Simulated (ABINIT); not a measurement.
# ZrSe2 (P1) in ABINIT: convergence with pawecutdg

Aim: find how far pawecutdg must go before the results for ZrSe2 settle, at PBE. This setting moves, with any that are tied to it; all else stays.

Program: ABINIT 10.8.3 (patched build). These are calculated values, not measurements. Logs are shortened: lines on timing, memory, paths and dates and some standing lists are left out, and cuts for length are marked. The log counts tension as positive stress, the text compression.

## (1) The cell of the first run

The typed cell holds 3 atoms: a = 3.798 Å, b = 3.798 Å, c = 6.192 Å, α = 90.00°, β = 90.00°, γ = 120.00°.

The cell isn't the ideal one: atoms moved at random, drawn with an rms of 0.05 Å.

## (2) With pawecutdg 17 Ha

Contents of run.abi:

```
# Pseudopotentials
pp_dirpath "./"
pseudos "Zr.GGA_PBE-JTH.xml, Se.GGA_PBE-JTH.xml"

# Structure
acell 3*1.0
rprim
     7.1771798213     0.0000000000     0.0000000000
    -3.5885899107     6.2156200529     0.0000000000
     0.0000000000     0.0000000000    11.7011841637
ntypat 2
znucl 40 34
natom 3
typat 1 2 2
xred
     0.0094260000    -0.0003370000    -0.0001590000
     0.6695530000     0.3272160000     0.7484490000
     0.3383270000     0.6753930000     0.2517990000
chkprim 0
chksymtnons 0
tolsym 1.0e-6

# Plane-wave basis
ecut 17.0
pawecutdg 17.0
pawxcdev 0

# k points
kptopt 1
ngkpt 7 7 4
nshiftk 1
shiftk 0.0 0.0 0.0

# Exchange and correlation
ixc 11

# Bands and occupations
nband 16
occopt 3
tsmear 0.00183747

# SCF cycle
nstep 100
tolvrs 1.0e-9

# Output
iomode 3
prtwf 0
prtden 0
prteig 0
prtebands 0
enunit 1
prtvol 2
```

Potentials or basis: JTH PAW PBE v2.0.

Run with:

```
$ abinit run.abi > log 2>&1
```

run.abo:

```text
.Version 10.8.3 of ABINIT
 Symmetries : space group P1 (#  1); Bravais aP (primitive triclinic)
================================================================================
 Values of the parameters that define the memory need of the present run
     intxc =       0    ionmov =       0      iscf =      17    lmnmax =      18
     lnmax =       6     mgfft =      45  mpssoang =       3    mqgrid =    3001
     natom =       3  nloc_mem =       2    nspden =       1   nspinor =       1
    nsppol =       1      nsym =       1    n1xccc =       1    ntypat =       2
    occopt =       3   xclevel =       2
       mpw =        1764          nfft =       40500          nkpt =          99
 PAW method is used; the additional fine FFT grid is defined by:
   mgfftf=        45    nfftf =     40500
================================================================================
================================================================================

--------------------------------------------------------------------------------
------------- Echo of variables that govern the present computation ------------
--------------------------------------------------------------------------------
 -outvars: echo values of preprocessed input variables --------
            acell      1.0000000000E+00  1.0000000000E+00  1.0000000000E+00 Bohr
              amu      9.12240000E+01  7.89600000E+01
          chkprim           0
      chksymtnons           0
             ecut      1.70000000E+01 Hartree
           enunit           1
              ixc          11
         kptrlatt        7    0    0      0    7    0      0    0    4
          kptrlen      4.68047367E+01
            natom           3
            nband          16
            ngfft          30      30      45
          ngfftdg          30      30      45
             nkpt          99
            nstep         100
             nsym           1
           ntypat           2
           occopt           3
        pawecutdg      1.70000000E+01 Hartree
         pawxcdev           0
           prtden           0
        prtebands           0
           prteig           0
           prtvol           2
            prtwf           0
            rprim      7.1771798213E+00  0.0000000000E+00  0.0000000000E+00
                      -3.5885899107E+00  6.2156200529E+00  0.0000000000E+00
                       0.0000000000E+00  0.0000000000E+00  1.1701184164E+01
          spgroup           1
           tolsym      1.00000000E-06
           tolvrs      1.00000000E-09
           tsmear      1.83747000E-03 Hartree
            typat      1  2  2
           useylm           1
           xangst      3.6439910975E-02 -1.1084484302E-03 -9.8452799933E-04
                       1.9215791087E+00  1.0762672449E+00  4.6343962049E+00
                       2.3946389805E-03  2.2214786666E+00  1.5591394069E+00
            xcart      6.8861451795E-02 -2.0946639578E-03 -1.8604882820E-03
                       3.6312582447E+00  2.0338503312E+00  8.7577395861E+00
                       4.5252118436E-03  4.1979862744E+00  2.9463464712E+00
             xred      9.4260000000E-03 -3.3700000000E-04 -1.5900000000E-04
                       6.6955300000E-01  3.2721600000E-01  7.4844900000E-01
                       3.3832700000E-01  6.7539300000E-01  2.5179900000E-01
            znucl       40.00000   34.00000

================================================================================
[... 447 lines left out ...]
 frms,max,avg= 1.1819916E-01 1.7844022E-01  -9.346E-04 -1.253E-04 -2.346E-04 e/A
 length scales=  1.000000000000  1.000000000000  1.000000000000 bohr
              =  0.529177210544  0.529177210544  0.529177210544 angstroms
 Fermi (or HOMO) energy (eV) =   3.31242   Average Vxc (eV)=  -9.67517
 Eigenvalues (   eV  ) for nkpt=  99  k points:
 kpt#   1, nband= 16, wtk=  0.00510, kpt=  0.0000  0.0000  0.0000 (reduced coord)
 -46.37214  -24.41445  -24.30569  -24.30331  -10.06344   -8.81801   -1.54731    0.42521
   0.46017    3.05782    3.09314    3.14176    4.17818    4.22452    4.68739    7.33342
 kpt#   2, nband= 16, wtk=  0.01020, kpt=  0.1429  0.0000  0.0000 (reduced coord)
 -46.36993  -24.40657  -24.33890  -24.31216   -9.88471   -8.83587   -1.27352    0.19299
   0.54507    1.73517    2.50138    3.03942    4.21720    4.80222    5.00553    7.00023
 kpt#   3, nband= 16, wtk=  0.01020, kpt=  0.2857  0.0000  0.0000 (reduced coord)
 -46.36495  -24.41650  -24.38777  -24.32890   -9.45231   -8.87133   -0.64596   -0.14790
   0.15023    0.69202    1.92699    2.21510    3.91770    5.35201    5.57053    7.55965
 kpt#   4, nband= 16, wtk=  0.01020, kpt=  0.4286  0.0000  0.0000 (reduced coord)
 -46.36096  -24.47652  -24.37370  -24.34224   -9.10585   -8.84876   -1.29713    0.08105
   0.37604    0.67211    1.18615    1.78304    3.71003    5.62032    5.98109    7.90120
 kpt#   5, nband= 16, wtk=  0.01020, kpt=  0.0000  0.1429  0.0000 (reduced coord)
 -46.36994  -24.40673  -24.33980  -24.31081   -9.88702   -8.83270   -1.27647    0.20023
   0.51809    1.75913    2.50091    3.03421    4.22794    4.76306    5.01497    6.97775
 kpt#   6, nband= 16, wtk=  0.01020, kpt=  0.1429  0.1429  0.0000 (reduced coord)
 -46.36636  -24.39424  -24.38940  -24.32826   -9.58042   -8.85767   -0.78115   -0.03333
[... 265 lines left out ...]
 kpt#  95, nband= 16, wtk=  0.01020, kpt=  0.2857  0.4286  0.5000 (reduced coord)
 -46.35937  -24.44792  -24.40055  -24.36856   -8.95356   -8.84038   -0.79841   -0.61237
   0.18382    0.64337    1.16303    1.32398    4.78526    5.11684    5.67592    7.52323
 kpt#  96, nband= 16, wtk=  0.01020, kpt=  0.4286  0.4286  0.5000 (reduced coord)
 -46.35982  -24.47364  -24.36996  -24.36643   -9.09245   -8.74034   -1.30467   -0.47373
   0.53660    0.60770    1.34089    1.83618    4.02774    5.64209    5.78020    7.30523
 kpt#  97, nband= 16, wtk=  0.01020, kpt= -0.4286  0.4286  0.5000 (reduced coord)
 -46.36092  -24.47679  -24.37357  -24.34303   -9.17414   -8.76533   -1.41055   -0.49742
   0.53135    0.71424    2.03858    2.07078    3.52170    5.64155    5.94336    7.51139
 kpt#  98, nband= 16, wtk=  0.01020, kpt= -0.2857  0.4286  0.5000 (reduced coord)
 -46.36184  -24.44785  -24.37801  -24.35422   -9.10984   -8.93169   -0.94915   -0.61142
   0.58986    0.95409    1.25823    1.88999    4.24245    5.25487    5.88933    7.19534
 kpt#  99, nband= 16, wtk=  0.01020, kpt= -0.1429  0.4286  0.5000 (reduced coord)
 -46.36188  -24.44793  -24.37813  -24.35304   -9.11857   -8.92150   -0.96102   -0.62319
   0.53859    0.95099    1.27511    1.94130    4.29771    5.19881    5.88875    7.22331
 Total charge density [el/Bohr^3]
)     Maximum=    7.2203E-01  at reduced coord.    0.0333    0.0000    0.9778
)Next maximum=    7.2201E-01  at reduced coord.    0.0333    0.0000    0.0222
)     Minimum=   -1.6421E-02  at reduced coord.    0.6667    0.3333    0.7556
)Next minimum=   -1.6387E-02  at reduced coord.    0.3333    0.6667    0.2444
   Integrated=    2.4000E+01

--- !EnergyTerms
iteration_state     : {dtset: 1, }
comment             : Components of total free energy in Hartree
kinetic             :  1.88880716262135E+01
hartree             :  1.70632137499133E+01
xc                  : -1.94114461374450E+01
Ewald energy        : -4.66635698237143E+01
psp_core            :  3.58570642238605E+00
local_psp           : -5.80232400304338E+01
PAW spherical_terms :  1.77445262386996E+01
internal            : -6.68167379543806E+01
'-kT*entropy'       : -1.80012765770215E-05
total_energy        : -6.68167559556572E+01
total_energy_eV     : -1.81817655401284E+03
...

--- !EnergyTermsDC
iteration_state     : {dtset: 1, }
comment             : '"Double-counting" decomposition of free energy'
band_energy         : -9.85210091009619E+00
Ewald energy        : -4.66635698237143E+01
psp_core            :  3.58570642238605E+00
xc_dc               : -2.16238313699608E+01
PAW spherical_terms :  7.73705516316800E+00
internal            : -6.68167405182172E+01
'-kT*entropy'       : -1.80012765770215E-05
total_energy_dc     : -6.68167585194938E+01
total_energy_dc_eV  : -1.81817662377839E+03
...

--- !EnergyTermsWithPAWCore
iteration_state     : {dtset: 1, }
comment             : 'Components of total free energy, including PAW core contributions'
Total energy        : -8.45913269282630E+03
Total energy DC     : -8.45913269539014E+03
Total energy (eV)   : -2.30184727010502E+05
Total energy DC (eV): -2.30184727080267E+05
...

 Cartesian components of stress tensor (hartree/bohr^3)
  sigma(1 1)= -5.71214106E-05  sigma(3 2)=  3.11818439E-05
  sigma(2 2)= -3.43497275E-05  sigma(3 1)= -1.37939026E-05
  sigma(3 3)= -9.84880377E-05  sigma(2 1)=  4.75201032E-06

-Cartesian components of stress tensor (GPa)         [Pressure=  1.8629E+00 GPa]
- sigma(1 1)= -1.68056992E+00  sigma(3 2)=  9.17401520E-01
- sigma(2 2)= -1.01060388E+00  sigma(3 1)= -4.05830625E-01
- sigma(3 3)= -2.89761811E+00  sigma(2 1)=  1.39808971E-01

== END DATASET(S) ==============================================================
================================================================================

 -outvars: echo values of variables after computation  --------
            acell      1.0000000000E+00  1.0000000000E+00  1.0000000000E+00 Bohr
           etotal     -6.6816758519E+01
            fcart     -1.2523255123E-03  2.5698041681E-04  2.2845142215E-04
                      -6.8760055417E-04  2.9575016961E-03 -3.4701097251E-03
                       1.9399260665E-03 -3.2144821130E-03  3.2416583030E-03
            rprim      7.1771798213E+00  0.0000000000E+00  0.0000000000E+00
                      -3.5885899107E+00  6.2156200529E+00  0.0000000000E+00
                       0.0000000000E+00  0.0000000000E+00  1.1701184164E+01
           strten     -5.7121410554E-05 -3.4349727546E-05 -9.8488037700E-05
                       3.1181843883E-05 -1.3793902577E-05  4.7520103221E-06
           xangst      3.6439910975E-02 -1.1084484302E-03 -9.8452799933E-04
                       1.9215791087E+00  1.0762672449E+00  4.6343962049E+00
                       2.3946389805E-03  2.2214786666E+00  1.5591394069E+00
             xred      9.4260000000E-03 -3.3700000000E-04 -1.5900000000E-04
                       6.6955300000E-01  3.2721600000E-01  7.4844900000E-01
                       3.3832700000E-01  6.7539300000E-01  2.5179900000E-01
 Calculation completed.
```

It took 76 s on 1 thread of Arm Neoverse V2, shared host; peak memory 0.18 GiB.

What came out:

| Property | Result |
| --- | --- |
| Free energy | -1818.1766 eV |
| Pressure | 1.9 GPa |
| Largest force | 0.255 eV/Å |
| Band gap on the k mesh | 0.38 eV, indirect (least direct gap 1.04 eV) |
| Valence electrons inside the program's atomic spheres | Zr 8.92; Se 4.00 |

## (3) With pawecutdg 20.4

Changes to run.abi since step 2:

```diff
@@ -24,3 +24,3 @@
 ecut 17.0
-pawecutdg 17.0
+pawecutdg 20.4
 pawxcdev 0
```

Potentials or basis: JTH PAW PBE v2.0.

Run with:

```
$ abinit run.abi > log 2>&1
```

Run time: 76 s. Hardware: 1 thread of Arm Neoverse V2, shared host; peak memory 0.18 GiB.

The run converged. Its results:

```
Free energy                                           : -1818.1481 eV
Pressure                                              : 1.4 GPa
Largest force                                         : 0.253 eV/Å
Band gap on the k mesh                                : 0.38 eV, indirect (least direct gap 1.04 eV)
Valence electrons inside the program's atomic spheres : Zr 8.92; Se 3.99
```

## (4) With pawecutdg 25.5

Changes to run.abi since step 3:

```diff
@@ -24,3 +24,3 @@
 ecut 17.0
-pawecutdg 20.4
+pawecutdg 25.5
 pawxcdev 0
```

Run with:

```
$ abinit run.abi > log 2>&1
```

Wall time 82 s (1 thread of Arm Neoverse V2, shared host); peak memory 0.19 GiB.

Results (log left out):

| Property | Result |
| --- | --- |
| Free energy | -1818.1554 eV |
| Pressure | 1.6 GPa |
| Largest force | 0.252 eV/Å |
| Band gap on the k mesh | 0.38 eV, indirect (least direct gap 1.04 eV) |
| Valence electrons inside the program's atomic spheres | Zr 8.92; Se 4.01, 4.00 |

## (5) With pawecutdg 30.6

Changes to run.abi since step 4:

```diff
@@ -24,3 +24,3 @@
 ecut 17.0
-pawecutdg 25.5
+pawecutdg 30.6
 pawxcdev 0
```

Run with:

```
$ abinit run.abi > log 2>&1
```

Run time: 82 s. Hardware: 1 thread of Arm Neoverse V2, shared host; peak memory 0.19 GiB.

It converged, with:

```yaml
Free_energy: -1818.1496 eV
Pressure: 1.4 GPa
Largest_force: 0.252 eV/Å
Band_gap_on_the_k_mesh: 0.38 eV, indirect (least direct gap 1.04 eV)
Valence_electrons_inside_the_program's_atomic_spheres: Zr 8.92; Se 4.00
```

## (6) With pawecutdg 37.4

Changes to run.abi since step 5:

```diff
@@ -24,3 +24,3 @@
 ecut 17.0
-pawecutdg 30.6
+pawecutdg 37.4
 pawxcdev 0
```

Potentials or basis: JTH PAW PBE v2.0.

Run with:

```
$ abinit run.abi > log 2>&1
```

Run time: 82 s. Hardware: 1 thread of Arm Neoverse V2, shared host; peak memory 0.2 GiB.

It converged, with:

- Free energy: -1818.1487 eV
- Pressure: 1.5 GPa
- Largest force: 0.252 eV/Å
- Band gap on the k mesh: 0.38 eV, indirect (least direct gap 1.04 eV)
- Valence electrons inside the program's atomic spheres: Zr 8.92; Se 4.00

## (7) With pawecutdg 45.9

Changes to run.abi since step 6:

```diff
@@ -24,3 +24,3 @@
 ecut 17.0
-pawecutdg 37.4
+pawecutdg 45.9
 pawxcdev 0
```

Run with:

```
$ abinit run.abi > log 2>&1
```

Run time: 82 s. Hardware: 1 thread of Arm Neoverse V2, shared host; peak memory 0.21 GiB.

Results (log left out):

* Free energy: -1818.1496 eV
* Pressure: 1.5 GPa
* Largest force: 0.253 eV/Å
* Band gap on the k mesh: 0.38 eV, indirect (least direct gap 1.04 eV)
* Valence electrons inside the program's atomic spheres: Zr 8.92; Se 4.01, 4.00

## (8) With pawecutdg 56.1

Changes to run.abi since step 7:

```diff
@@ -24,3 +24,3 @@
 ecut 17.0
-pawecutdg 45.9
+pawecutdg 56.1
 pawxcdev 0
```

Run with:

```
$ abinit run.abi > log 2>&1
```

Run time: 82 s. Hardware: 1 thread of Arm Neoverse V2, shared host; peak memory 0.22 GiB.

The run converged. Its results:

- Free energy: -1818.1491 eV
- Pressure: 1.5 GPa
- Largest force: 0.253 eV/Å
- Band gap on the k mesh: 0.38 eV, indirect (least direct gap 1.04 eV)
- Valence electrons inside the program's atomic spheres: Zr 8.92; Se 4.00

## (9) Result

| pawecutdg | energy less the tightest run, at zero smearing (meV/atom) | pressure (GPa) | largest force (eV/Å) | SCF cycles | CPU time (s) | peak memory (GiB) |
| --- | --- | --- | --- | --- | --- | --- |
| 17 Ha | -9.19 | 1.86 | 0.255 | 12 | 76 | 0.18 |
| 20.4 | 0.33 | 1.41 | 0.253 | 12 | 76 | 0.18 |
| 25.5 | -2.11 | 1.62 | 0.252 | 13 | 82 | 0.19 |
| 30.6 | -0.19 | 1.42 | 0.252 | 13 | 82 | 0.19 |
| 37.4 | 0.11 | 1.51 | 0.252 | 13 | 82 | 0.2 |
| 45.9 | -0.20 | 1.50 | 0.253 | 13 | 82 | 0.21 |
| 56.1 | 0.00 | 1.47 | 0.253 | 13 | 82 | 0.22 |

Against the tightest run, the energy stays within 1 meV/atom from 30.6 on; the pressure stays within 0.1 GPa from 30.6 on; the largest force stays within 0.005 eV/Å from 17 Ha on. The tightest run that finished is the yardstick and may itself not be fully converged.

Caveats: an odd mesh through Γ misses points on the zone boundary, where band edges often lie.
